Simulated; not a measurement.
Level of theory: DFT PBE, scalar-relativistic, plane waves, PAW. Settings: cutoff 420 eV, Γ-centred meshes no coarser than 0.19 Å⁻¹ for metals and 0.3 Å⁻¹ for insulators (2π included), Gaussian smearing.

These are static lattice energies at zero pressure. The comparison covers the computed candidates alone. The k mesh leaves about 4 meV/atom of noise in metals. No run is spin-polarised.

(1) Which of these relaxed structures of SrAs₂Ru₂ is the lowest in energy?
A. Space group I4/mmm (No. 139), tetragonal, a = 4.202 Å, c = 11.384 Å. Sr is coordinated by 8 As at 3.38 Å and 8 Ru at 3.54 Å (next As at 4.08 Å); As is coordinated by 4 Ru at 2.43 Å; around Ru lie 4 As at 2.43 Å.
B. Space group P-3m1 (No. 164), trigonal, a = 4.093 Å, c = 7.241 Å. Sr is coordinated by 6 As at 3.17 Å and 6 Ru at 3.59 Å (next Sr at 4.09 Å); around As lie 4 Ru at 2.43 Å; around Ru lie 4 As at 2.43 Å.

Results:

(1) A. The I4/mmm (No. 139) one; the other lies 193 meV/atom higher.

Cost: 8 of the runs behind this (PBE cell relaxation) needed 3.1 s to 3.4 min of wall time each (median 2.1 min), on 1 to 2 threads of Arm Neoverse V1 (where recorded). Some hosts were shared with other jobs. The program was a development build.
